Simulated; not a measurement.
TiPt: 30 steps of 1.5 fs from 800 K

Level of theory: DFT, PBEsol, all-electron LAPW, scalar-relativistic.

Command: `dft run input.yaml --threads 2 --pin off --max-ram 4096MiB --backend cpu --events-out ev --progress --plain --runs-dir out` The run took 45 min on 2 threads of Arm Neoverse V1, with other jobs on the host, peak memory 0.9 GiB.

```yaml
crystal:
  lattice:
    - [6.384, 0.0, 0.0]
    - [0.0, 3.192, 0.0]
    - [0.0, 0.0, 3.192]
  atoms:
    - { symbol: Ti, position: [0.25, 0.5, 0.5] }
    - { symbol: Ti, position: [0.75, 0.5, 0.5] }
    - { symbol: Pt, position: [0.0, 0.0, 0.0] }
    - { symbol: Pt, position: [0.5, 0.0, 0.0] }
kpoints:
  mp_grid: { grid: [3, 6, 6] }
scf:
  occupations: { method: fermi_dirac, width: 0.08 }
hamiltonian:
  xc: pbesol
  pseudopotentials: { kind: all_electron, lapw: { basis_error: 0.001 } }
output:
  forces: true
  stress: true
md:
  timestep: 1.5
  n_steps: 30
  ensemble: nve
  temperature: 800
  initial_velocities: maxwell_boltzmann
  seed: 962846
```

Spin–orbit coupling is left out, though it moves levels of the heavy atoms by tenths of an eV or more.

The geometry is COD entry 1523470, unchecked; take it as a test cell.

Each frame lists Cartesian positions (Å) and forces (eV/Å). Free energies count from the first step, -1048054.5846 eV.

Step 0 (t = 0.0 fs): E = 0.0 meV, T = 800 K, conserved energy 0.0 meV

```
Ti    1.5960    1.5960    1.5960     0.000   0.000   0.000
Ti    4.7880    1.5960    1.5960     0.000   0.000   0.000
Pt    0.0000    0.0000    0.0000     0.000   0.000   0.000
Pt    3.1920    0.0000    0.0000     0.000   0.000   0.000
```

Step 1 (t = 1.5 fs): E = +0.4 meV, T = 799 K, conserved energy 0.0 meV

```
Ti    1.5980    1.5926    1.5853     0.001   0.012   0.043
Ti    4.7924    1.5948    1.5997    -0.021   0.003  -0.021
Pt   -0.0017    0.0021   -0.0022     0.009  -0.009  -0.008
Pt    3.1921   -0.0009    0.0040     0.011  -0.006  -0.014
```

Step 2 (t = 3.0 fs): E = +1.5 meV, T = 796 K, conserved energy 0.0 meV

```
Ti    1.5999    1.5892    1.5746     0.001   0.024   0.085
Ti    4.7967    1.5935    1.6033    -0.042   0.005  -0.042
Pt   -0.0033    0.0042   -0.0045     0.017  -0.017  -0.016
Pt    3.1922   -0.0019    0.0079     0.023  -0.012  -0.028
```

Step 3 (t = 4.5 fs): E = +3.3 meV, T = 792 K, conserved energy 0.0 meV

```
Ti    1.6019    1.5858    1.5639     0.001   0.036   0.128
Ti    4.8011    1.5923    1.6070    -0.063   0.008  -0.064
Pt   -0.0050    0.0062   -0.0067     0.025  -0.026  -0.023
Pt    3.1924   -0.0028    0.0119     0.037  -0.018  -0.042
```

Step 4 (t = 6.0 fs): E = +5.8 meV, T = 785 K, conserved energy 0.0 meV

```
Ti    1.6039    1.5825    1.5534     0.001   0.047   0.170
Ti    4.8054    1.5910    1.6106    -0.083   0.011  -0.085
Pt   -0.0067    0.0083   -0.0090     0.031  -0.034  -0.029
Pt    3.1925   -0.0038    0.0158     0.051  -0.024  -0.055
```

Step 5 (t = 7.5 fs): E = +9.0 meV, T = 777 K, conserved energy 0.0 meV

```
Ti    1.6059    1.5792    1.5428     0.001   0.058   0.212
Ti    4.8096    1.5898    1.6142    -0.105   0.014  -0.108
Pt   -0.0083    0.0104   -0.0112     0.037  -0.043  -0.035
Pt    3.1926   -0.0047    0.0198     0.066  -0.029  -0.069
```

Step 6 (t = 9.0 fs): E = +12.9 meV, T = 767 K, conserved energy 0.0 meV

```
Ti    1.6079    1.5758    1.5324     0.000   0.069   0.253
Ti    4.8139    1.5886    1.6177    -0.126   0.017  -0.130
Pt   -0.0100    0.0125   -0.0135     0.043  -0.051  -0.041
Pt    3.1927   -0.0057    0.0237     0.082  -0.035  -0.082
```

Step 7 (t = 10.5 fs): E = +17.4 meV, T = 755 K, conserved energy 0.0 meV

```
Ti    1.6098    1.5726    1.5221    -0.001   0.080   0.294
Ti    4.8180    1.5874    1.6212    -0.146   0.021  -0.153
Pt   -0.0117    0.0145   -0.0157     0.048  -0.060  -0.046
Pt    3.1929   -0.0066    0.0277     0.099  -0.041  -0.094
```

Step 8 (t = 12.0 fs): E = +22.7 meV, T = 742 K, conserved energy 0.0 meV

```
Ti    1.6118    1.5693    1.5119    -0.002   0.091   0.333
Ti    4.8221    1.5862    1.6246    -0.167   0.024  -0.176
Pt   -0.0133    0.0166   -0.0180     0.053  -0.068  -0.050
Pt    3.1930   -0.0076    0.0316     0.116  -0.047  -0.107
```

Step 9 (t = 13.5 fs): E = +28.4 meV, T = 727 K, conserved energy 0.0 meV

```
Ti    1.6138    1.5661    1.5019    -0.003   0.101   0.372
Ti    4.8262    1.5850    1.6279    -0.188   0.027  -0.199
Pt   -0.0149    0.0186   -0.0202     0.057  -0.076  -0.054
Pt    3.1932   -0.0086    0.0355     0.134  -0.053  -0.119
```

Step 10 (t = 15.0 fs): E = +34.6 meV, T = 711 K, conserved energy 0.0 meV

```
Ti    1.6158    1.5630    1.4921    -0.005   0.112   0.410
Ti    4.8301    1.5838    1.6311    -0.209   0.031  -0.222
Pt   -0.0166    0.0207   -0.0225     0.061  -0.084  -0.057
Pt    3.1934   -0.0096    0.0394     0.153  -0.059  -0.131
```

Step 11 (t = 16.5 fs): E = +41.3 meV, T = 694 K, conserved energy 0.0 meV

```
Ti    1.6177    1.5599    1.4824    -0.007   0.122   0.447
Ti    4.8339    1.5826    1.6343    -0.229   0.035  -0.245
Pt   -0.0182    0.0227   -0.0248     0.064  -0.092  -0.060
Pt    3.1936   -0.0105    0.0433     0.172  -0.065  -0.142
```

Step 12 (t = 18.0 fs): E = +48.5 meV, T = 675 K, conserved energy 0.0 meV

```
Ti    1.6197    1.5568    1.4729    -0.010   0.131   0.483
Ti    4.8377    1.5815    1.6373    -0.250   0.039  -0.268
Pt   -0.0198    0.0247   -0.0271     0.068  -0.100  -0.061
Pt    3.1938   -0.0115    0.0471     0.192  -0.071  -0.154
```

Step 13 (t = 19.5 fs): E = +56.0 meV, T = 656 K, conserved energy 0.0 meV

```
Ti    1.6217    1.5538    1.4637    -0.013   0.141   0.517
Ti    4.8413    1.5803    1.6402    -0.270   0.043  -0.290
Pt   -0.0214    0.0267   -0.0294     0.071  -0.107  -0.063
Pt    3.1941   -0.0125    0.0510     0.211  -0.076  -0.165
```

Step 14 (t = 21.0 fs): E = +63.8 meV, T = 636 K, conserved energy 0.0 meV

```
Ti    1.6236    1.5509    1.4547    -0.016   0.150   0.550
Ti    4.8448    1.5792    1.6429    -0.290   0.047  -0.311
Pt   -0.0231    0.0287   -0.0317     0.075  -0.115  -0.063
Pt    3.1943   -0.0135    0.0548     0.231  -0.082  -0.176
```

Step 15 (t = 22.5 fs): E = +71.9 meV, T = 615 K, conserved energy 0.0 meV

```
Ti    1.6256    1.5480    1.4459    -0.020   0.159   0.582
Ti    4.8482    1.5781    1.6456    -0.309   0.052  -0.333
Pt   -0.0247    0.0307   -0.0340     0.078  -0.123  -0.063
Pt    3.1946   -0.0145    0.0586     0.252  -0.088  -0.186
```

Step 16 (t = 24.0 fs): E = +80.2 meV, T = 594 K, conserved energy 0.0 meV

```
Ti    1.6275    1.5453    1.4374    -0.025   0.167   0.613
Ti    4.8514    1.5771    1.6480    -0.329   0.056  -0.353
Pt   -0.0262    0.0327   -0.0363     0.082  -0.130  -0.062
Pt    3.1949   -0.0156    0.0624     0.272  -0.094  -0.197
```

Step 17 (t = 25.5 fs): E = +88.8 meV, T = 572 K, conserved energy 0.0 meV

```
Ti    1.6294    1.5425    1.4292    -0.030   0.176   0.642
Ti    4.8545    1.5760    1.6503    -0.347   0.061  -0.374
Pt   -0.0278    0.0346   -0.0386     0.086  -0.138  -0.061
Pt    3.1953   -0.0166    0.0662     0.292  -0.099  -0.207
```

Step 18 (t = 27.0 fs): E = +97.3 meV, T = 550 K, conserved energy 0.0 meV

```
Ti    1.6314    1.5399    1.4213    -0.036   0.184   0.670
Ti    4.8574    1.5750    1.6525    -0.366   0.066  -0.393
Pt   -0.0294    0.0365   -0.0409     0.090  -0.145  -0.060
Pt    3.1957   -0.0176    0.0699     0.312  -0.105  -0.217
```

Step 19 (t = 28.5 fs): E = +105.8 meV, T = 528 K, conserved energy 0.0 meV

```
Ti    1.6333    1.5374    1.4136    -0.043   0.192   0.697
Ti    4.8602    1.5740    1.6544    -0.383   0.071  -0.412
Pt   -0.0310    0.0385   -0.0433     0.094  -0.152  -0.058
Pt    3.1961   -0.0187    0.0737     0.332  -0.111  -0.227
```

Step 20 (t = 30.0 fs): E = +114.3 meV, T = 506 K, conserved energy +0.1 meV

```
Ti    1.6351    1.5349    1.4063    -0.051   0.200   0.722
Ti    4.8628    1.5731    1.6562    -0.400   0.076  -0.429
Pt   -0.0325    0.0404   -0.0456     0.099  -0.159  -0.055
Pt    3.1966   -0.0198    0.0774     0.352  -0.117  -0.238
```

Step 21 (t = 31.5 fs): E = +122.7 meV, T = 484 K, conserved energy +0.1 meV

```
Ti    1.6370    1.5325    1.3994    -0.059   0.207   0.746
Ti    4.8652    1.5721    1.6578    -0.416   0.082  -0.446
Pt   -0.0340    0.0423   -0.0479     0.104  -0.166  -0.052
Pt    3.1970   -0.0208    0.0810     0.372  -0.122  -0.247
```

Step 22 (t = 33.0 fs): E = +130.9 meV, T = 463 K, conserved energy +0.1 meV

```
Ti    1.6388    1.5303    1.3927    -0.069   0.214   0.769
Ti    4.8674    1.5713    1.6592    -0.431   0.087  -0.462
Pt   -0.0356    0.0441   -0.0503     0.109  -0.173  -0.049
Pt    3.1976   -0.0219    0.0847     0.391  -0.128  -0.257
```

Step 23 (t = 34.5 fs): E = +138.9 meV, T = 443 K, conserved energy +0.1 meV

```
Ti    1.6406    1.5281    1.3864    -0.079   0.221   0.790
Ti    4.8694    1.5704    1.6604    -0.446   0.092  -0.477
Pt   -0.0371    0.0460   -0.0527     0.114  -0.180  -0.046
Pt    3.1982   -0.0230    0.0883     0.410  -0.133  -0.267
```

Step 24 (t = 36.0 fs): E = +146.6 meV, T = 423 K, conserved energy +0.1 meV

```
Ti    1.6424    1.5260    1.3805    -0.090   0.227   0.810
Ti    4.8713    1.5696    1.6613    -0.459   0.098  -0.491
Pt   -0.0386    0.0478   -0.0550     0.120  -0.186  -0.042
Pt    3.1988   -0.0242    0.0919     0.428  -0.138  -0.276
```

Step 25 (t = 37.5 fs): E = +153.9 meV, T = 404 K, conserved energy +0.1 meV

```
Ti    1.6441    1.5240    1.3749    -0.101   0.233   0.829
Ti    4.8729    1.5689    1.6621    -0.471   0.103  -0.504
Pt   -0.0401    0.0496   -0.0574     0.126  -0.193  -0.039
Pt    3.1995   -0.0253    0.0954     0.446  -0.143  -0.286
```

Step 26 (t = 39.0 fs): E = +160.8 meV, T = 386 K, conserved energy +0.1 meV

```
Ti    1.6458    1.5222    1.3697    -0.114   0.238   0.846
Ti    4.8743    1.5682    1.6626    -0.481   0.108  -0.516
Pt   -0.0416    0.0514   -0.0598     0.132  -0.199  -0.035
Pt    3.2002   -0.0265    0.0989     0.462  -0.148  -0.295
```

Step 27 (t = 40.5 fs): E = +167.3 meV, T = 369 K, conserved energy +0.1 meV

```
Ti    1.6474    1.5204    1.3649    -0.126   0.243   0.861
Ti    4.8754    1.5675    1.6628    -0.490   0.114  -0.526
Pt   -0.0430    0.0532   -0.0621     0.139  -0.204  -0.032
Pt    3.2010   -0.0276    0.1024     0.478  -0.153  -0.303
```

Step 28 (t = 42.0 fs): E = +173.3 meV, T = 354 K, conserved energy +0.1 meV

```
Ti    1.6490    1.5187    1.3605    -0.140   0.248   0.875
Ti    4.8764    1.5669    1.6629    -0.498   0.119  -0.535
Pt   -0.0445    0.0549   -0.0645     0.145  -0.210  -0.028
Pt    3.2018   -0.0288    0.1059     0.493  -0.157  -0.312
```

Step 29 (t = 43.5 fs): E = +178.7 meV, T = 340 K, conserved energy +0.1 meV

```
Ti    1.6505    1.5172    1.3565    -0.154   0.252   0.888
Ti    4.8771    1.5663    1.6626    -0.505   0.124  -0.543
Pt   -0.0459    0.0566   -0.0669     0.151  -0.215  -0.025
Pt    3.2027   -0.0300    0.1093     0.507  -0.161  -0.320
```

Step 30 (t = 45.0 fs): E = +183.7 meV, T = 327 K, conserved energy +0.1 meV

```
Ti    1.6519    1.5158    1.3529    -0.168   0.256   0.898
Ti    4.8776    1.5658    1.6622    -0.509   0.129  -0.550
Pt   -0.0473    0.0583   -0.0693     0.157  -0.220  -0.022
Pt    3.2036   -0.0313    0.1127     0.519  -0.165  -0.327
```

(1) What is the mean temperature over the last 16 frames?

Answers

(1) 460 K; so short a run of so small a cell isn't equilibrated.
